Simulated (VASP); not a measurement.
# TaSe2 (P-3m1) in VASP: settings compared, part 2 of 2

VASP 6.6.1.

## (3) Phonons, PBE

Input file POSCAR:

```
TaSe2
1.0
    3.5098476785      0.0000000000      0.0000000000
   -1.7549238393      3.0396172530      0.0000000000
    0.0000000000      0.0000000000      6.5995988500
Ta Se
1 2
Direct
    0.0000000000      0.0000000000      0.0000000000
    0.3333333333      0.6666666667      0.2466072700
    0.6666666667      0.3333333333      0.7533927300
```

Input file INCAR.step1:

```
PREC = Accurate
ENCUT = 600
EDIFF = 1E-8
ISMEAR = -1
SIGMA = 0.05
LREAL = False
LASPH = True
NELM = 60
ALGO = Fast
ISIF = 3
LWAVE = False
LCHARG = False
GGA = PE
IBRION = 2
NSW = 40
EDIFFG = -0.002
```

Input file INCAR.step2:

```
PREC = Accurate
ENCUT = 600
EDIFF = 1E-8
ISMEAR = -1
SIGMA = 0.05
LREAL = False
LASPH = True
NELM = 60
ALGO = Fast
ISIF = 2
LWAVE = False
LCHARG = False
GGA = PE
IBRION = 8
NSW = 1
```

Input file KPOINTS:

```
regular mesh
0
Gamma
  7 7 3
```

Potentials or basis: VASP PAW PBE potentials, release 64 (Ta_pv, Se).

Run with:

```sh
$ cat potpaw_PBE.64/Ta_pv/POTCAR potpaw_PBE.64/Se/POTCAR > POTCAR
$ cp INCAR.step1 INCAR
$ mpirun -np 1 vasp_std > vasp.out
$ cp CONTCAR POSCAR
$ cp INCAR.step2 INCAR
$ mpirun -np 1 vasp_std > vasp.out
```

OUTCAR:

```text
PREC = Accurate
   ENCUT = 600
   EDIFF = 1E-8
   ISMEAR = -1
   LREAL = False
   LASPH = True
   NELM = 60
   ISIF = 2
   GGA = PE
   IBRION = 8
   NSW = 1

 ion  position               nearest neighbor table
   1  0.000  0.000  0.000-   2 2.61   3 2.61   3 2.61   2 2.61   3 2.61   2 2.61
   2  0.333  0.667  0.250-   1 2.61   1 2.61   1 2.61
   3  0.667  0.333  0.750-   1 2.61   1 2.61   1 2.61

  LATTYP: Found a hexagonal cell.
 ALAT       =     3.4939802558
 C/A-ratio  =     1.9048556629

  Lattice vectors:

 A1 = (   3.4939802558,   0.0000000000,  -0.0000000000)
 A2 = (  -1.7469901280,   3.0258756619,   0.0000000000)
 A3 = (  -0.0000000000,   0.0000000000,   6.6555280764)

Analysis of symmetry for initial positions (statically):
[... 612 lines left out ...]
  x     0.00000    -0.00000    -0.00000    -4.19618    -0.00000     9.99909
  y    -4.19618     4.19618     0.00000    -0.00000    10.58223    -0.00000
  z    10.94555    10.94555    21.11778    -0.00000     0.00000    -0.00000

 SECOND DERIVATIVES (NOT SYMMETRIZED)
 ------------------------------------
               1X          1Y          1Z          2X          2Y          2Z          3X          3Y          3Z
  1X    -1.483017    0.000000    0.000000    0.741509   -0.000000   -0.000000    0.741509   -0.000000   -0.000000
  1Y     0.000000   -1.483017   -0.000000   -0.000000    0.741509    0.000000   -0.000000    0.741509    0.000000
  1Z     0.000000   -0.000000  -20.863764   -0.000000    0.000000   10.431882   -0.000000    0.000000   10.431882
  2X     0.750859   -0.000000   -0.000000   -3.601313    0.000000    0.000000    2.850454   -0.000000   -0.000000
  2Y    -0.000000    0.750859    0.000000    0.000000   -3.601313   -0.000000   -0.000000    2.850454    0.000000
  2Z    -0.000000    0.000000   10.433351    0.000000   -0.000000  -11.724149   -0.000000    0.000000    1.290798
  3X     0.750859   -0.000000   -0.000000    2.850454   -0.000000   -0.000000   -3.601313    0.000000    0.000000
  3Y    -0.000000    0.750859    0.000000   -0.000000    2.850454    0.000000    0.000000   -3.601313   -0.000000
  3Z    -0.000000    0.000000   10.433351   -0.000000    0.000000    1.290798    0.000000   -0.000000  -11.724149

 Eigenvectors and eigenvalues of the dynamical matrix
 ----------------------------------------------------

   1 f  =    7.776483 THz    48.861081 2PiTHz  259.395537 cm-1    32.160933 meV
             X         Y         Z           dx          dy          dz
      0.000000  0.000000  0.000000     0.000000   -0.000000   -0.682633
     -0.000000  2.017250  1.662050    -0.000000    0.000000    0.516727
      1.746990  1.008625  4.993478    -0.000000    0.000000    0.516727
[... 43 lines left out ...]
   9 f/i=    0.006499 THz     0.040833 2PiTHz    0.216773 cm-1     0.026876 meV
             X         Y         Z           dx          dy          dz
      0.000000  0.000000  0.000000     0.276885   -0.678549   -0.000000
     -0.000000  2.017250  1.662050     0.181763   -0.445438   -0.000000
      1.746990  1.008625  4.993478     0.181763   -0.445438   -0.000000

--------------------------------------------------------------------------------------------------------

 ELASTIC MODULI CONTR FROM IONIC RELAXATION (kBar)
 Direction    XX          YY          ZZ          XY          YZ          ZX
 --------------------------------------------------------------------------------
 XX        -543.4821   -294.9134   -808.7789      0.0000    313.4292     -0.0000
 YY        -294.9134   -543.4821   -808.7789      0.0000   -313.4292      0.0000
 ZZ        -808.7789   -808.7789  -1560.4171      0.0000     -0.0000      0.0000
 XY           0.0000      0.0000      0.0000   -124.2844      0.0000    296.1574
 YZ         313.4292   -313.4292     -0.0000      0.0000   -790.4283      0.0000
 ZX          -0.0000      0.0000      0.0000    296.1574      0.0000   -705.7138
 --------------------------------------------------------------------------------
```

OSZICAR.step1:

```text
N       E                     dE             d eps       ncg     rms          rms(c)
DAV:   1     0.160945530212E+03    0.16095E+03   -0.12189E+04   600   0.150E+03
DAV:   2    -0.150784123453E+02   -0.17602E+03   -0.17384E+03   782   0.319E+02
DAV:   3    -0.223064375989E+02   -0.72280E+01   -0.71632E+01   789   0.616E+01
[... 200 lines left out ...]
RMM:   5    -0.211793103191E+02   -0.66977E-06   -0.76434E-06   637   0.199E-02    0.621E-03
RMM:   6    -0.211793104590E+02   -0.13992E-06   -0.23265E-06   638   0.980E-03    0.211E-03
RMM:   7    -0.211793104938E+02   -0.34815E-07   -0.39917E-07   673   0.447E-03    0.756E-04
RMM:   8    -0.211793105339E+02   -0.40081E-07   -0.72713E-08   512   0.182E-03    0.318E-04
RMM:   9    -0.211793105418E+02   -0.78621E-08   -0.12221E-08   376   0.802E-04
  18 F= -.21179311E+02 E0= -.21170598E+02  d E =-.217309E-04
```

Hardware: 1 thread of Intel Xeon 6975P-C (Granite Rapids), shared host.

Results:

| Quantity | Value |
| --- | --- |
| Relaxed volume | 23.45 Å³/atom |
| Relaxed cell | a = 3.494 Å, b = 3.494 Å, c = 6.656 Å, α = 90.00°, β = 90.00°, γ = 120.00° |
| Space group after relaxing (to 0.05 Å) | P-3m1 (No. 164) |
| Highest phonon frequency at Γ, LO-TO splitting left out | 259 cm⁻¹ |

The path:
```
step  energy change (eV)  largest force (eV/Å)  pressure (GPa)  volume (Å³)
   1              0.0000                0.3521            1.43        70.41
   2              0.0068                0.3762           -2.67        72.56
   3             -0.0080                0.0347           -0.39        71.31
   4             -0.0101                0.0137           -0.18        70.97
   5             -0.0106                0.0007           -0.05        70.76
   6             -0.0106                0.0001           -0.04        70.75
   7             -0.0106                0.0148            0.05        70.69
   8             -0.0106                0.0087            0.01        70.71
   9             -0.0106                0.0076            0.00        70.72
  10             -0.0106                0.0076            0.00        70.71
  11             -0.0106                0.0073            0.00        70.67
  12             -0.0106                0.0069           -0.01        70.60
  13             -0.0106                0.0060           -0.02        70.46
  14             -0.0106                0.0064           -0.02        70.51
  15             -0.0106                0.0054           -0.01        70.49
  16             -0.0106                0.0022           -0.01        70.41
  17             -0.0106                0.0040            0.01        70.27
  18             -0.0106                0.0002            0.00        70.36
```

Final structure:
```yaml
crystal:
  lattice:
    - [3.49398, 0.00000, 0.00000]
    - [-1.74699, 3.02588, 0.00000]
    - [0.00000, 0.00000, 6.65553]
  atoms:
    - { symbol: Ta, position: [0.00000, 0.00000, 0.00000] }
    - { symbol: Se, position: [0.33333, 0.66667, 0.24972] }
    - { symbol: Se, position: [0.66667, 0.33333, 0.75028] }
```

Phonon frequencies in cm⁻¹ (negative: imaginary):
```
              q point                  frequencies
(0.000, 0.000, 0.000)  0 0 0 69 69 149 149 212 259
```

Caveat: this functional lacks dispersion, which binds the layers, so the pressure and a relaxed spacing across them are unreliable. The run has no spin-orbit coupling, so splittings on Ta are missing.

## (4) Phonons, PBEsol

POSCAR is that of step 3.

Input file INCAR.step1:

```
SYSTEM = TaSe2
  PREC = Accurate
  ENCUT = 600
  EDIFF = 1E-8
  ISMEAR = -1
  SIGMA = 0.05
  LREAL = .FALSE.
  LASPH = .TRUE.
  NELM = 100
  ALGO = Fast
  ISIF = 3
  LWAVE = .FALSE.
  LCHARG = .FALSE.
  GGA = PS
  IBRION = 2
  NSW = 40
  EDIFFG = -0.002
```

Input file INCAR.step2:

```
SYSTEM = TaSe2
  PREC = Accurate
  ENCUT = 600
  EDIFF = 1E-8
  ISMEAR = -1
  SIGMA = 0.05
  LREAL = .FALSE.
  LASPH = .TRUE.
  NELM = 100
  ALGO = Fast
  ISIF = 2
  LWAVE = .FALSE.
  LCHARG = .FALSE.
  GGA = PS
  IBRION = 8
  NSW = 1
```

Input file KPOINTS:

```
regular mesh
0
G
  7 7 3
  0 0 0
```

Potentials or basis: VASP PAW PBE potentials, release 64 (Ta_pv, Se).

Run with:

```sh
$ cat potpaw_PBE.64/Ta_pv/POTCAR potpaw_PBE.64/Se/POTCAR > POTCAR
$ cp INCAR.step1 INCAR
$ mpirun -np 1 vasp_std > vasp.out
$ cp CONTCAR POSCAR
$ cp INCAR.step2 INCAR
$ mpirun -np 1 vasp_std > vasp.out
```

OUTCAR:

```text
SYSTEM = TaSe2
   PREC = Accurate
   ENCUT = 600
   EDIFF = 1E-8
   ISMEAR = -1
   LREAL = .FALSE.
   LASPH = .TRUE.
   NELM = 100
   ISIF = 2
   GGA = PS
   IBRION = 8
   NSW = 1

 ion  position               nearest neighbor table
   1  0.000  0.000  0.000-   2 2.59   3 2.59   3 2.59   2 2.59   3 2.59   2 2.59
   2  0.333  0.667  0.268-   1 2.59   1 2.59   1 2.59
   3  0.667  0.333  0.732-   1 2.59   1 2.59   1 2.59

  LATTYP: Found a hexagonal cell.
 ALAT       =     3.4168965025
 C/A-ratio  =     1.8255025984

  Lattice vectors:

 A1 = (   3.4168965025,   0.0000000000,  -0.0000000000)
 A2 = (  -1.7084482513,   2.9591191733,   0.0000000000)
 A3 = (  -0.0000000000,   0.0000000000,   6.2375534437)

Analysis of symmetry for initial positions (statically):
=====================================================================
[... 612 lines left out ...]
  x     0.00000    -0.00000    -0.00000    -4.61440    -0.00000    10.82418
  y    -4.61440     4.61440    -0.00000    -0.00000    11.39570    -0.00000
  z    10.60933    10.60933    21.68058    -0.00000    -0.00000    -0.00000

 SECOND DERIVATIVES (NOT SYMMETRIZED)
 ------------------------------------
               1X          1Y          1Z          2X          2Y          2Z          3X          3Y          3Z
  1X    -4.907025    0.000000    0.000000    2.453512   -0.000000   -0.000000    2.453512   -0.000000   -0.000000
  1Y     0.000000   -4.907025   -0.000000   -0.000000    2.453512    0.000000   -0.000000    2.453512    0.000000
  1Z     0.000000   -0.000000  -22.350228   -0.000000    0.000000   11.175114   -0.000000    0.000000   11.175114
  2X     2.457297   -0.000000   -0.000000   -4.847590    0.000000    0.000000    2.390294   -0.000000   -0.000000
  2Y    -0.000000    2.457297    0.000000    0.000000   -4.847590   -0.000000   -0.000000    2.390294   -0.000000
  2Z    -0.000000    0.000000   11.179119    0.000000   -0.000000  -12.870162   -0.000000   -0.000000    1.691043
  3X     2.457297   -0.000000   -0.000000    2.390294   -0.000000   -0.000000   -4.847590    0.000000    0.000000
  3Y    -0.000000    2.457297    0.000000   -0.000000    2.390294   -0.000000    0.000000   -4.847590   -0.000000
  3Z    -0.000000    0.000000   11.179119   -0.000000   -0.000000    1.691043    0.000000   -0.000000  -12.870162

 Eigenvectors and eigenvalues of the dynamical matrix
 ----------------------------------------------------

   1 f  =    8.049207 THz    50.574656 2PiTHz  268.492629 cm-1    33.288828 meV
             X         Y         Z           dx          dy          dz
      0.000000  0.000000  0.000000     0.000000   -0.000000   -0.682593
     -0.000000  1.972746  1.674152    -0.000000    0.000000    0.516753
      1.708448  0.986373  4.563401    -0.000000   -0.000000    0.516753
[... 43 lines left out ...]
   9 f/i=    0.001450 THz     0.009112 2PiTHz    0.048374 cm-1     0.005998 meV
             X         Y         Z           dx          dy          dz
      0.000000  0.000000  0.000000    -0.640431    0.352434   -0.000000
     -0.000000  1.972746  1.674152    -0.422731    0.232632   -0.000000
      1.708448  0.986373  4.563401    -0.422731    0.232632   -0.000000

--------------------------------------------------------------------------------------------------------

 ELASTIC MODULI CONTR FROM IONIC RELAXATION (kBar)
 Direction    XX          YY          ZZ          XY          YZ          ZX
 --------------------------------------------------------------------------------
 XX        -542.2136   -243.2758   -802.5894      0.0000    369.1276     -0.0000
 YY        -243.2758   -542.2136   -802.5894      0.0000   -369.1276      0.0000
 ZZ        -802.5894   -802.5894  -1640.1234      0.0000      0.0000      0.0000
 XY           0.0000      0.0000      0.0000   -149.4689      0.0000    350.6150
 YZ         369.1276   -369.1276      0.0000      0.0000   -911.5952      0.0000
 ZX          -0.0000      0.0000      0.0000    350.6150      0.0000   -822.4510
 --------------------------------------------------------------------------------
```

OUTCAR.step1:

```text
SYSTEM = TaSe2
   PREC = Accurate
   ENCUT = 600
   EDIFF = 1E-8
   ISMEAR = -1
   LREAL = .FALSE.
   LASPH = .TRUE.
   NELM = 100
   ISIF = 3
   GGA = PS
   IBRION = 2
[... 766 lines left out ...]
      2     -30.1097      2.00000
      3     -30.1097      2.00000
      4     -10.0411      2.00000
      5      -8.3986      2.00000
      6      -1.9821      2.00000
      7       1.9881      2.00000
      8       1.9881      2.00000
      9       4.0890      2.00000
     10       4.5537      1.99989
     11       5.1776      0.13079
     12       5.1776      0.13079
     13       5.2666      0.02335
     14       5.2666      0.02335
[... 371 lines left out ...]
  FREE ENERGIE OF THE ION-ELECTRON SYSTEM (eV)
  ---------------------------------------------------
  free  energy   TOTEN  =       -22.6897614104 eV

  energy  without entropy=      -22.6796844503  energy(sigma->0) =      -22.68472293

 reached required accuracy - stopping structural energy minimisation
```

Results:

```yaml
Relaxed_volume: 21.02 Å³/atom
Relaxed_cell: a = 3.417 Å, b = 3.417 Å, c = 6.238 Å, α = 90.00°, β = 90.00°, γ = 120.00°
Space_group_after_relaxing_to_0.05_Å: P-3m1 (No. 164)
Highest_phonon_frequency_at_Γ_LO-TO_splitting_left_out: 268 cm⁻¹
```

The path:
| step | energy change (eV) | largest force (eV/Å) | pressure (GPa) | volume (Å³) |
| --- | --- | --- | --- | --- |
| 1 | 0.0000 | 0.0796 | -2.39 | 70.41 |
| 2 | -0.0129 | 0.7229 | 2.66 | 66.90 |
| 3 | -0.0207 | 0.4668 | 0.64 | 68.21 |
| 4 | -0.0408 | 0.1984 | -0.05 | 67.39 |
| 5 | -0.0426 | 0.0908 | -0.27 | 67.08 |
| 6 | -0.0454 | 0.1218 | 0.03 | 66.61 |
| 7 | -0.0508 | 0.2157 | 1.02 | 65.20 |
| 8 | -0.0455 | 0.4032 | 3.41 | 62.44 |
| 9 | -0.0513 | 0.2814 | 1.70 | 64.41 |
| 10 | -0.0519 | 0.2754 | 1.68 | 64.36 |
| 11 | -0.0533 | 0.2574 | 1.63 | 64.23 |
| 12 | -0.0561 | 0.2213 | 1.51 | 63.97 |
| 13 | -0.0604 | 0.1492 | 1.31 | 63.45 |
| 14 | -0.0642 | 0.0024 | 1.00 | 62.41 |
| 15 | -0.0657 | 0.0203 | 0.66 | 62.66 |
| 16 | -0.0679 | 0.0880 | -0.30 | 63.38 |
| 17 | -0.0688 | 0.0469 | -0.15 | 63.40 |
| 18 | -0.0695 | 0.0291 | 0.12 | 63.42 |
| 19 | -0.0695 | 0.0436 | 0.18 | 63.42 |
| 20 | -0.0697 | 0.0310 | 0.02 | 63.51 |
| 21 | -0.0697 | 0.0190 | -0.12 | 63.59 |
| 22 | -0.0697 | 0.0205 | -0.10 | 63.58 |
| 23 | -0.0698 | 0.0252 | -0.08 | 63.55 |
| 24 | -0.0699 | 0.0393 | 0.00 | 63.47 |
| 25 | -0.0699 | 0.0677 | 0.17 | 63.30 |
| 26 | -0.0699 | 0.0517 | 0.07 | 63.40 |
| 27 | -0.0700 | 0.0468 | 0.05 | 63.39 |
| 28 | -0.0701 | 0.0323 | -0.03 | 63.37 |
| 29 | -0.0701 | 0.0033 | -0.20 | 63.32 |
| 30 | -0.0702 | 0.0031 | -0.15 | 63.24 |
| 31 | -0.0702 | 0.0029 | -0.03 | 63.06 |
| 32 | -0.0703 | 0.0027 | -0.02 | 63.06 |
| 33 | -0.0703 | 0.0019 | 0.01 | 63.06 |
| 34 | -0.0703 | 0.0018 | 0.01 | 63.06 |
| 35 | -0.0703 | 0.0017 | 0.02 | 63.06 |
| 36 | -0.0703 | 0.0022 | -0.01 | 63.08 |
| 37 | -0.0703 | 0.0003 | 0.00 | 63.07 |

Final structure:
```yaml
crystal:
  lattice:
    - [3.41690, 0.00000, 0.00000]
    - [-1.70845, 2.95912, 0.00000]
    - [0.00000, 0.00000, 6.23755]
  atoms:
    - { symbol: Ta, position: [0.00000, 0.00000, 0.00000] }
    - { symbol: Se, position: [0.33333, 0.66667, 0.26840] }
    - { symbol: Se, position: [0.66667, 0.33333, 0.73160] }
```

Phonon frequencies in cm⁻¹ (negative: imaginary):
```
              q point                    frequencies
(0.000, 0.000, 0.000)  0 0 0 126 126 158 158 224 268
```

Caveat: the PAW data sets were made with another functional, which shifts forces and pressure a little; this functional lacks dispersion, which binds the layers, so the pressure and a relaxed spacing across them are unreliable. Spin-orbit coupling is left out, which matters for the levels of Ta.
